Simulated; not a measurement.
The system is NaCrO2.

```
Cr Na O
1.0
     1.49540    0.86337    5.25411
    -1.49540    0.86337    5.25411
     0.00000   -1.72674    5.25411
Cr Na O
1 1 2
Direct
  0.00000 0.00000 0.00000
  0.50000 0.50000 0.50000
  0.73280 0.73280 0.73280
  0.26720 0.26720 0.26720
```

The cell is a database's computed one.

```yaml
Program: an electronic-structure code
Task: relaxation of cell and atoms
Functional: BLYP
Potentials_or_basis: built-in PAW
Cutoff: "420 eV (not typed: the program's choice for these potentials)"
k_mesh: 10 × 10 × 10
Occupations: fermi-dirac, width 0.05 eV
Spin: collinear spin, ferromagnetic start
Starting_moments: "[3.0, 0.0, 0.0, 0.0] μB"
```

At the start: volume 10.18 Å³/atom.

Task: How do energy, volume and symmetry change on relaxing?

Result: It ends after 9 steps and the volume is 10.80 Å³/atom (+6.1 %); space group R-3m (No. 166, to 0.05 Å); moment 3.00 μB per cell.

Step by step:
| step | energy change (eV) | largest force (eV/Å) | volume (Å³) |
| --- | --- | --- | --- |
| 1 | 0.0000 | 0.1934 | 40.70 |
| 2 | -0.0412 | 0.0971 | 42.00 |
| 3 | -0.0469 | 0.0105 | 42.95 |
| 4 | -0.0467 | 0.0020 | 43.00 |
| 5 | -0.0468 | 0.0001 | 43.00 |
| 6 | -0.0617 | 0.0020 | 43.00 |
| 7 | -0.0612 | 0.0019 | 43.18 |
| 8 | -0.0611 | 0.0016 | 43.20 |
| 9 | -0.0621 | 0.0015 | 43.20 |

Final structure:
```
CELL_PARAMETERS angstrom
1.52494 0.88042 5.36281
-1.52494 0.88042 5.36281
0.00000 -1.76085 5.36281
ATOMIC_POSITIONS crystal
Cr 0.00000 0.00000 0.00000
Na 0.50000 0.50000 0.50000
O 0.73179 0.73179 0.73179
O 0.26821 0.26821 0.26821
```

Caveat: the plane-wave basis is chosen anew once the cell has moved, so the energies of steps on either side of that aren't comparable; the pressure holds a Pulay correction of +0.8 GPa for the finite cutoff; a cell with one magnetic atom can't hold antiferromagnetic order, which such compounds often take; the PAW data sets come from PBE, with cores solved anew for the run's functional, which leaves a small shift of forces and pressure.

Cost: the BLYP cell relaxation behind this (4 atoms in its input) took 17 s (wall time) on 2 threads of AMD EPYC 9R45 (Zen 5), with a peak memory of 0.53 GiB. Command: `dft run input.yaml --threads 2 --pin off --max-ram 5632MiB --backend cpu --events-out ev --progress --plain --runs-dir out`. The host was shared, so the time is rough. The program was a development build.
